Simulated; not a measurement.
NbRu under changes of volume

One of the cells (16.139 Å³/atom); the others are scaled copies at fixed shape and fractional positions:

```
CELL_PARAMETERS angstrom
3.18400 0.00000 0.00000
0.00000 3.18400 0.00000
0.00000 0.00000 3.18400
ATOMIC_POSITIONS crystal
Ru 0.50000 0.50000 0.50000
Nb 0.00000 0.00000 0.00000
```

```yaml
Program: an electronic-structure code
Functional: PBEsol
Potentials_or_basis: all-electron LAPW, scalar-relativistic
Cutoff: 266 eV (chosen from the basis error)
Basis_error_allowed: 0.0005 eV/atom
k_mesh: 6 × 6 × 6
Occupations: fermi-dirac, width 0.05 eV
Spin: non-collinear spin, ferromagnetic start
Starting_moments: "[[0.707, 0.707, 0.0], [0.0, 0.0, 0.0]] μB"
```

| volume (Å³/atom) | energy over the lowest point (meV/atom) | pressure (GPa) |
| --- | --- | --- |
| 15.171 | 6.21 | 6.0 |
| 15.494 | 0.00 | 0.3 |
| 15.817 | 4.66 | -4.8 |
| 16.139 | 19.05 | -9.4 |
| 16.462 | 42.16 | -13.4 |
| 16.785 | ? | ? |
| 17.108 | 110.60 | -20.3 |

Q: What does the run at 16.785 Å³/atom give?

A: Energy over the lowest point 73.06 meV/atom; pressure -17.1 GPa.

Worked out: A Birch-Murnaghan fit of order 3 (a polynomial in V^(-2/3)) to the other rows has its minimum at 15.51 Å³/atom with B0 = V·E''(V) = 259 GPa and B' = 4.6. It gives 72.94 meV/atom at 16.785 Å³/atom, against the run's 73.06, and -dE/dV = -17.0 GPa, against -17.1.

Energies are extrapolated to zero smearing.

Caveats: the k mesh is thin for a metal, which can move the energy by tens of meV per atom; the starting moments weren't kept (some runs).

The runs don't all hold the same shells in valence.

Time and hardware: 7 timed runs behind this (PBEsol single point; inputs of 2 atoms) took 66 s to 1.9 min of wall time each (median 70 s), on one thread of Intel Xeon Platinum 8488C (Sapphire Rapids). Launch command: `dft run input.yaml --threads 1 --pin off --max-ram 2560MiB --backend cpu --events-out ev --progress --plain --runs-dir out`. The hosts were shared, and the program was a development build.
